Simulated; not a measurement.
# Nb3Si (Pm-3m) in the unnamed code: settings compared

Aim: see how the results for Nb3Si move with the level of theory and the settings. Levels: HSE06, HSE03, HSEsol. Tasks: band structure.

All numbers are computed with the unnamed code; they aren't measurements. Logs are shortened: lines on timing, memory, paths and dates and some standing lists are left out, and cuts for length are marked.

**1. The structure**

The structure is cubic, space group Pm-3m (No. 221). Conventional cell: a = 4.220 Å, b = 4.220 Å, c = 4.220 Å, α = 90.00°, β = 90.00°, γ = 90.00°. Nb (site symmetry 4/mmm) has 8 Nb at 2.98 Å and 4 Si at 2.98 Å as nearest neighbours. Si (site symmetry m-3m) has 12 Nb at 2.98 Å as nearest neighbours.

**2. Band structure, HSE06**

Input file input:

```
crystal:
  lattice:
    - [4.22, 0.0, 0.0]
    - [0.0, 4.22, 0.0]
    - [0.0, 0.0, 4.22]
  atoms:
    - { symbol: Nb, position: [0.5, 0.5, 0.0] }
    - { symbol: Nb, position: [0.5, 0.0, 0.5] }
    - { symbol: Nb, position: [0.0, 0.5, 0.5] }
    - { symbol: Si, position: [0.0, 0.0, 0.0] }
hamiltonian:
  xc: hse06
  pseudopotentials: { kind: paw }
kpoints:
  mp_grid: { grid: [3, 3, 3] }
  band_path:
    path:
      - [[0.0, 0.0, 0.0], [0.0, 0.5, 0.0], [0.5, 0.5, 0.0], [0.0, 0.0, 0.0], [0.5, 0.5, 0.5], [0.0, 0.5, 0.0]]
      - [[0.5, 0.5, 0.0], [0.5, 0.5, 0.5]]
    npoints: 4
scf:
  occupations: { method: fermi_dirac, width: 0.05 }
  n_extra_bands: 10
output:
  forces: true
  stress: true
  eigenvalues: true
  fatbands: false
```

Potentials or basis: unnamed-code PAW.

The program printed:

```text
Warning: output.stress: scf.convergence.dr2_threshold = 1e-7 eV (the SCF's general default) is looser than the 4e-10 eV advised for a printed stress (1e-10 eV for each atom of the cell: 4). What an SCF threshold leaves in a stress goes as its square root, and in the free energy as the threshold itself, and one threshold admits the most on a small cell: of the crystals measured, under no hybrid functional and no lock of the moments, on runs that ended without the residual-converged pass, on stresses that held no estimate of that error, the worst erred by over 100 MPa in a component at 1e-7 eV an atom and by under 5 at 1e-10. Set scf.convergence.dr2_threshold to 4e-10 eV or tighter. The threshold is an SCF's pass mark: one that does not reach it within its budget of iterations ends unconverged, or closes short of it on a stop that the run arms, and scf.convergence.dr2_threshold's page says what that costs each kind of run
Warning: output.stress: scf.exx.energy_threshold = 1e-6 eV is looser than the 4e-8 eV advised for a stress under a hybrid functional (1e-8 eV for each atom of the cell: 4). Every SCF of the exchange loop can meet its threshold on dr2 while the loop round them stops early: no threshold on dr2 bounds what that leaves in the stress. Set scf.exx.energy_threshold to 4e-8 eV or tighter. The threshold is the loop's pass mark: a loop that does not reach it within its budget of cycles ends unconverged, and scf.exx.energy_threshold's page has the law
scf.n_extra_bands = 10 over 22 filled bands (N_el = 43.0): the run solves 32 bands
GPUs: using 1 of 1 available (devices: 1).
Engine: dft, x86_64-unknown-linux-gnu
Pseudopotentials: kind: paw
Pseudopotential: Nb, paw, valence charge 13, recommended cutoff 420 eV (normal), Nb.paw
Pseudopotential: Si, paw, valence charge 4, recommended cutoff 420 eV (normal), Si.paw
Functional definition: HSE06
  parameter a = 0.25
  parameter omega = 0.11/bohr
  exchange = pbe_x - a*pbe_x_sr(omega) + a*exact_x_sr(omega)
  correlation = pbe_c
device memory: the entry about to start is reckoned to put 0.9 GiB on a device that reports 34.0 GiB free (of which the cap on the GPU budget leaves the run 18.0 GiB)
GPU FFT provider: cuFFT
GPU libraries: cuBLAS 13.8.2, cuFFT 12.4.0, cuSOLVER 12.3.4
Crystal: 4 atoms, lattice volume = 75.151 Å³
Basis set: ecut = 420 eV, 1419 PW (Γ), exchange–correlation on 60×60×60 points (8 copies of the dense FFT grid, shifted against one another)
Bands: 32, of which v1, the nominal top of the filled ones, is band 22 counted from 1 (21 counted from 0)
Symmetry: 48 space group operations
Space group: Pm-3m (ITA 221), of the structure as read, at distance tolerance 4.2e-5 Å
k-points: 4 of 27
Non-local potential: Nb, projectors of the file, l = 0: 3, l = 1: 2, l = 2: 2, l = 3: 1
Non-local potential: Si, projectors of the file, l = 0: 2, l = 1: 2, l = 2: 2
PAW form: soft (Blöchl's): semilocal exchange-correlation on the pseudo side does not see the compensation charge
PAW frozen core: Nb, regenerated for the run's functional, and the local potential with it (the file was generated under x = pbe(κ = 0.804, μ = 0.2195149727645171), c = pbe(β = 0.06672455060314922))
PAW frozen core: Si, regenerated for the run's functional, and the local potential with it (the file was generated under x = pbe(κ = 0.804, μ = 0.2195149727645171), c = pbe(β = 0.06672455060314922))
PAW one-centre angular grid: Nb, 590 points (default); XC on 64 Gauss nodes
PAW one-centre angular grid: Si, 110 points (default); XC on 64 Gauss nodes
Initial density: superposition of atomic densities (neutral atoms: chi_scale 0, normalization atom), corrected by the library's trained network
Initial wavefunctions: pseudopotential atomic-orbital guess
GPU buffer pool allocated for 27000 grid points (all kernels)
GPU transforms: local potential and band sums: pruned to the plane-wave sphere, on 30×30×30
Functional: x = pbe(κ = 0.804, μ = 0.2195149727645171), c = pbe(β = 0.06672455060314922), warm-up for x = pbe(κ = 0.804, μ = 0.2195149727645171) + 0.25 (exact − pbe) at short range (hse, ω = 0.20786987370883472 Å⁻¹), c = pbe(β = 0.06672455060314922); HSE06 as pw.x's `hse` composes it (authors' and Libxc's form: `xc: wpbeh`)
SCF iter   1: F=—  HF=-14293.432583 eV  |F-HF|=—  |Δ(HF+E_count)|=         —  Δρ=3.72e-3  dr2=1.25e-2  ethr=1.77e-3  ⟨swp⟩=5.5  Hψ=497  notcnv=0
preconditioner: auto → none  [insulator: Δε(μ)=0.673 eV  Ē_g=5.410 eV  σ=0.050 eV  W_gap=0.84  n_scr=18 (ndim 8)  ℏωp=18.7 eV  f_vac=0.000  D(μ)=1.97/eV (n_scr^D=18)]
iter 2 solved again at ethr=1.96e-6 eV; its pass at ethr=2.91e-5 eV (dr2=8.43e-4 eV) is discarded
SCF iter   2: F=—  HF=-14293.430966 eV  |F-HF|=—  |Δ(HF+E_count)|=   1.62e-3  Δρ=1.48e-3  dr2=8.21e-4  ethr=1.96e-6  ⟨swp⟩=2.8  Hψ=508  notcnv=0
SCF iter   3: F=—  HF=-14293.431067 eV  |F-HF|=—  |Δ(HF+E_count)|=   1.01e-4  Δρ=5.02e-4  dr2=9.11e-5  ethr=1.91e-6  ⟨swp⟩=3.0  Hψ=224  notcnv=0
SCF iter   4: F=—  HF=-14293.431089 eV  |F-HF|=—  |Δ(HF+E_count)|=   2.29e-5  Δρ=1.02e-4  dr2=4.75e-6  ethr=2.12e-7  ⟨swp⟩=3.0  Hψ=243  notcnv=0
SCF iter   5: F=—  HF=-14293.431091 eV  |F-HF|=—  |Δ(HF+E_count)|=   1.16e-6  Δρ=9.90e-6  dr2=4.40e-8  ethr=1.10e-8  ⟨swp⟩=3.2  Hψ=244  notcnv=0
SCF iter   6: F=—  HF=-14293.431091 eV  |F-HF|=—  |Δ(HF+E_count)|=   3.82e-9  Δρ=2.92e-6  dr2=2.56e-9  ethr=1.02e-10  ⟨swp⟩=3.5  Hψ=289  notcnv=0
SCF iter   7: F=-14293.431091 eV  HF=-14293.431091 eV  |F-HF|=4.00e-11  |Δ(HF+E_count)|=  4.77e-10  Δρ=4.30e-7  dr2=7.59e-11  ethr=5.96e-12  ⟨swp⟩=3.0  Hψ=251  notcnv=0
SCF 1 converged in 7 iterations: F = -14293.431091 eV  dr2 = 7.59e-11
[... 16 lines left out ...]
SCF iter   4: F=—  HF=-14300.003287 eV  |F-HF|=—  |Δ(HF+E_count)|=   1.06e-4  Δρ=5.98e-4  dr2=1.12e-4  ethr=1.44e-6  ⟨swp⟩=3.0  Hψ=222  notcnv=0
SCF iter   5: F=—  HF=-14300.003264 eV  |F-HF|=—  |Δ(HF+E_count)|=   2.24e-5  Δρ=1.26e-4  dr2=2.72e-5  ethr=2.60e-7  ⟨swp⟩=3.0  Hψ=263  notcnv=0
SCF iter   6: F=-14300.003254 eV  HF=-14300.003255 eV  |F-HF|=1.29e-6  |Δ(HF+E_count)|=   9.02e-6  Δρ=4.48e-5  dr2=1.59e-6  ethr=6.24e-8  ⟨swp⟩=3.0  Hψ=301  notcnv=0
SCF 2 stopped early in 6 iterations: F = -14300.003254 eV  dr2 = 1.59e-6
hybrid outer 1: dexx = +2.618e-2 eV, tail = 3.56e-5 eV
GPU FFT provider: cuFFT
GPU libraries: cuBLAS 13.8.2, cuFFT 12.4.0, cuSOLVER 12.3.4
GPU buffer pool allocated for 27000 grid points (all kernels)
GPU transforms: local potential and band sums: pruned to the plane-wave sphere, on 30×30×30
Exchange kernel: α = 0.2500, screened, ω = 0.2079 Å⁻¹, Wigner–Seitz truncation, v(0) = 994.8457 eV·Å³, q-mesh 3×3×3, nearest image of the exchange supercell L = 12.66 Å, pair-density grid 20×20×20, without the augmentation charges, whose exchange is taken in its separable form by FFT convolution over the k-point mesh (sized by the pseudopotential files, 30×30×30 at the most), smooth part of the exact exchange by density-matrix convolution in up to 777.4 MiB of GPU memory as planned if the GPU has room (build and FFT work areas not counted)
Frozen-core exchange: fock
SCF iter   1: F=—  HF=-14300.003122 eV  |F-HF|=—  |Δ(HF+E_count)|=         —  Δρ=6.56e-5  dr2=1.68e-6  ethr=4.14e-7  ⟨swp⟩=3.5  Hψ=328  notcnv=0
preconditioner: auto → none  [insulator: Δε(μ)=0.768 eV  Ē_g=6.437 eV  σ=0.050 eV  W_gap=0.75  n_scr=18 (ndim 8)  ℏωp=18.7 eV  f_vac=0.000  D(μ)=1.68/eV (n_scr^D=6)]
SCF iter   2: F=—  HF=-14300.003123 eV  |F-HF|=—  |Δ(HF+E_count)|=   5.73e-7  Δρ=3.55e-5  dr2=4.53e-7  ethr=3.58e-9  ⟨swp⟩=3.2  Hψ=272  notcnv=0
SCF iter   3: F=—  HF=-14300.003122 eV  |F-HF|=—  |Δ(HF+E_count)|=   1.03e-7  Δρ=1.24e-5  dr2=4.16e-8  ethr=1.03e-9  ⟨swp⟩=3.5  Hψ=232  notcnv=0
SCF iter   4: F=-14300.003122 eV  HF=-14300.003122 eV  |F-HF|=3.32e-9  |Δ(HF+E_count)|=   3.72e-9  Δρ=2.86e-6  dr2=4.86e-9  ethr=9.21e-11  ⟨swp⟩=3.2  Hψ=295  notcnv=0
SCF 3 converged in 4 iterations: F = -14300.003122 eV  dr2 = 4.86e-9
  Residual-converged pass: ⟨swp⟩=3.0  Hψ=256  notcnv=0  max |occ|·‖R‖ = 2.0e-6 eV (tolerance 2.4e-6 eV)  dr2=4.91e-9  dr2_onsite=2.38e-10  max |Δocc| = 6.6e-14
hybrid outer 2: dexx = +1.038e-6 eV, tail = 2.72e-8 eV, Δε = 1.43e-3 eV (about 3.93e-5 eV left of the loop's levels)
device memory: the entry about to start is reckoned to put 0.6 GiB on a device that reports 29.6 GiB free (of which the cap on the GPU budget leaves the run 18.0 GiB)
NSCF: frozen V_eff on 26 k-points, pencils in batches of 32, up to order 144
hybrid SCF converged: 2 outer / 10 inner (+7 warm-up), last move |dexx| = 1.04e-6 eV, tail = 2.72e-8 eV
Stability not checked: this state was not tested for a lower state beside it, because the functional holds exact exchange (a hybrid, or Hartree-Fock), whose exchange loop this test does not read (fock_operator; see scf.lower_state_search)
Free energy (F): -14300.003122 eV
Frozen-core exchange: fock
Harris-Foulkes:  -14300.003122 eV  (|F-HF|=3.32e-9)
Internal energy: -14299.990223 eV  (E = F + TS)
E sigma→0 (E₀):  -14299.996673 eV
Entropy (-TS):   -0.012899 eV (-3.225 meV/atom)
Fermi energy:    14.569755 eV
--- Per-component energies (eV) ---
  E_band       = -377.951118
  E_kinetic    = 1209.829807
  E_local      = -2552.816979  (includes V_loc(G=0)·N_el)
  E_nonlocal   = 377.235450
  E_hartree    = 831.006436
  E_xc         = -464.153797
  E_vxc        = -542.049397  (∫ρ·V_xc dr)
  E_exx        = -113.056126  (= α·E_x^exact, valence–valence)
  E_paw        = -9737.155207  (= ΣΔE_a)
  E_vpaw       = -306.052859  (= ΣTr[D̂ρ^β])
  E_aug_tail   = 0.000033  (compensation charges beyond the density's cutoff)
  E_ewald      = -3849.568009
  E_core_change = -1.311831  (= ΣΔE_core)
  E_smearing   = -0.012899  (= −TS)
  E_closure    = 0.000000  (closes the sum)
  Σ components = -14300.003122   (vs F -14300.003122, Δ=0.00e0)
--- Forces (eV/Å), atoms counted from 1 ---
  atom   1  Nb     0.00000000     0.00000000     0.00000000
  atom   2  Nb     0.00000000    -0.00000000     0.00000000
  atom   3  Nb     0.00000000     0.00000000    -0.00000000
  atom   4  Si    -0.00000000     0.00000000     0.00000000
  max |Σ_I F_I| component: 3.47e-29 eV/Å
--- Stress (GPa, compression-positive) ---
      -19.362443       0.000000       0.000000
        0.000000     -19.362443       0.000000
        0.000000       0.000000     -19.362443
  P = ⅓ Tr σ = -19.3624 GPa (-193.624 kbar)
--- Band table (eV) ---
  k-point 0: bands = ["-44.0497", "-43.8320", "-43.8320", "-19.0360", "-19.0360", "-19.0360", "-18.5192", "-18.5192", "-18.5192", "-18.1112", "-18.1112", "-18.1112", "4.2766", "9.7203", "11.4174", "11.4174", "11.6879", "11.6879", "11.6879", "14.0023", "14.0023", "14.0023", "16.6506", "16.6506", "16.6506", "18.8312", "19.0199", "19.0199", "19.9563", "20.5438", "20.5438", "20.5438"]
  k-point 1: bands = ["-44.0038", "-43.8778", "-43.8311", "-18.9166", "-18.9166", "-18.8546", "-18.5759", "-18.5759", "-18.5436", "-18.3493", "-18.1840", "-18.1840", "5.2174", "9.4182", "10.9537", "11.6318", "11.6318", "12.1539", "12.6744", "14.0664", "14.0664", "14.5142", "15.6699", "17.1848", "17.1848", "17.2646", "18.0174", "18.7304", "19.1943", "19.5150", "19.5150", "20.5538"]
  k-point 2: bands = ["-43.9653", "-43.8855", "-43.8602", "-18.9960", "-18.8134", "-18.7880", "-18.6940", "-18.5889", "-18.5324", "-18.3312", "-18.3094", "-18.1061", "5.8343", "9.8779", "10.3383", "11.2939", "11.9935", "12.8168", "13.0494", "13.5447", "13.8108", "15.2825", "15.6872", "16.4281", "17.0340", "17.3040", "17.5787", "18.2189", "18.5171", "19.6007", "20.1632", "20.6393"]
  k-point 3: bands = ["-43.9396", "-43.8847", "-43.8847", "-19.1307", "-18.9242", "-18.9242", "-18.8890", "-18.3797", "-18.3797", "-18.2999", "-18.1253", "-18.1253", "5.8864", "9.8153", "11.2032", "11.2032", "12.3592", "12.6039", "12.6039", "14.1444", "14.2131", "14.2131", "15.5963", "16.9617", "16.9768", "16.9768", "17.6436", "17.6436", "19.2954", "19.2954", "19.4372", "20.0412"]
```

It took 28 s on 1 × NVIDIA H100 80GB HBM3 with 2 threads of AMD EPYC 7R13 (Zen 3), shared host; peak memory 1.6 GiB.

Results:

```yaml
Free_energy: -14300.0031 eV
Pressure: -19.4 GPa
Band_gap_on_the_k_mesh: none (metal or under the smearing width)
```

Levels at the corners of the path, in eV from the Fermi level:
```csv
point,band 17,band 18,band 19,band 20,band 21,band 22,band 23,band 24,band 25,band 26
Γ,-2.88,-2.88,-2.88,-0.57,-0.57,-0.57,2.08,2.08,2.08,4.26
X,-3.01,-2.21,-1.23,-0.13,-0.13,0.44,0.74,1.90,1.91,1.91
M,-1.73,-1.35,-1.32,-1.32,0.04,0.04,1.51,1.67,1.90,1.90
Γ,-2.88,-2.88,-2.88,-0.57,-0.57,-0.57,2.08,2.08,2.08,4.26
R,-2.37,-2.37,-2.37,0.00,0.00,0.00,1.50,2.03,2.03,2.03
X,-3.01,-2.21,-1.23,-0.13,-0.13,0.44,0.74,1.90,1.91,1.91
M,-1.73,-1.35,-1.32,-1.32,0.04,0.04,1.51,1.67,1.90,1.90
R,-2.37,-2.37,-2.37,0.00,0.00,0.00,1.50,2.03,2.03,2.03
```

Caveat: the k mesh is coarse (spacing up to 0.50 Å⁻¹), so the values aren't converged, least of all with exact exchange; so large a pressure means that the cell lies far from this level's equilibrium, or that cutoff or potentials fall short; the PAW data sets come from PBE, with cores solved anew for the run's functional, which leaves a small shift of forces and pressure; the thresholds are loose for stress.

**3. Band structure, HSE03**

Changes to input since step 2:

```diff
@@ -11,3 +11,3 @@
 hamiltonian:
-  xc: hse06
+  xc: { exchange: pbe, correlation: pbe, exx: { coeff: 0.25, omega: 0.3 } }
   pseudopotentials: { kind: paw }
```

Potentials or basis: unnamed-code PAW.

It took 15 s on 1 × NVIDIA H100 80GB HBM3 with 2 threads of AMD EPYC 7R13 (Zen 3), shared host; peak memory 1.6 GiB.

It converged, with:

| Item | Value |
| --- | --- |
| Free energy | -14300.0997 eV |
| Pressure | -19.0 GPa |
| Band gap on the k mesh | none (metal or under the smearing width) |

Levels at the corners of the path, in eV from the Fermi level:
```
point  band 19  band 20  band 21  band 22  band 23  band 24
    Γ    -2.75    -0.51    -0.51    -0.51     1.95     1.95
    X    -1.18    -0.09    -0.09     0.42     0.64     1.78
    M    -1.25    -1.25     0.04     0.04     1.39     1.58
    Γ    -2.75    -0.51    -0.51    -0.51     1.95     1.95
    R    -2.28     0.01     0.01     0.01     1.54     1.90
    X    -1.18    -0.09    -0.09     0.42     0.64     1.78
    M    -1.25    -1.25     0.04     0.04     1.39     1.58
    R    -2.28     0.01     0.01     0.01     1.54     1.90
```

Caveat: the k mesh is coarse (spacing up to 0.50 Å⁻¹), so the values aren't converged, least of all with exact exchange; so large a pressure means that the cell lies far from this level's equilibrium, or that cutoff or potentials fall short; the PAW data sets come from PBE, with cores solved anew for the run's functional, which leaves a small shift of forces and pressure; the thresholds are loose for stress.

**4. Band structure, HSEsol**

Changes to input since step 3:

```diff
@@ -11,3 +11,6 @@
 hamiltonian:
-  xc: { exchange: pbe, correlation: pbe, exx: { coeff: 0.25, omega: 0.3 } }
+  xc:
+    exchange: hjs_pbesol
+    correlation: pbesol
+    exx: { coeff: 0.25, omega: 0.207 }
   pseudopotentials: { kind: paw }
```

It took 27 s on 1 × NVIDIA H100 80GB HBM3 with 2 threads of AMD EPYC 7R13 (Zen 3), shared host; peak memory 1.6 GiB.

The run converged. Its results:

```
Free energy            : -14166.4521 eV
Pressure               : -22.4 GPa
Band gap on the k mesh : none (metal or under the smearing width)
```

Levels at the corners of the path, in eV from the Fermi level:
| point | band 19 | band 20 | band 21 | band 22 | band 23 | band 24 |
| --- | --- | --- | --- | --- | --- | --- |
| Γ | -2.88 | -0.55 | -0.55 | -0.55 | 2.07 | 2.07 |
| X | -1.23 | -0.11 | -0.11 | 0.44 | 0.72 | 1.88 |
| M | -1.32 | -1.32 | 0.06 | 0.06 | 1.48 | 1.67 |
| Γ | -2.88 | -0.55 | -0.55 | -0.55 | 2.07 | 2.07 |
| R | -2.35 | 0.01 | 0.01 | 0.01 | 1.51 | 2.01 |
| X | -1.23 | -0.11 | -0.11 | 0.44 | 0.72 | 1.88 |
| M | -1.32 | -1.32 | 0.06 | 0.06 | 1.48 | 1.67 |
| R | -2.35 | 0.01 | 0.01 | 0.01 | 1.51 | 2.01 |

Caveat: the k mesh is coarse (spacing up to 0.50 Å⁻¹), so the values aren't converged, least of all with exact exchange; so large a pressure means that the cell lies far from this level's equilibrium, or that cutoff or potentials fall short; the PAW data sets come from PBE, with cores solved anew for the run's functional, which leaves a small shift of forces and pressure; the thresholds are loose for stress.

**5. Summary**

```tsv
level	gap on the mesh (eV)	pressure (GPa)
HSE06	none	-19.4
HSE03	none	-19.0
HSEsol	none	-22.4
```

Alike in all rows: task band structure; potentials or basis unnamed-code PAW; no spin polarisation; cell as given; k mesh 3 × 3 × 3; cutoff (eV) 420; smearing fermi-dirac 0.05 eV; the mesh is coarse, so values aren't converged.

Caveats: all runs use coarse meshes; so large a pressure means that the cell lies far from this level's equilibrium, or that cutoff or potentials fall short; the PAW data sets come from PBE, with cores solved anew for the run's functional, which leaves a small shift of forces and pressure; the thresholds are loose for stress.

Total energies depend on the potentials used, so only differences within one code and one set of settings carry meaning.
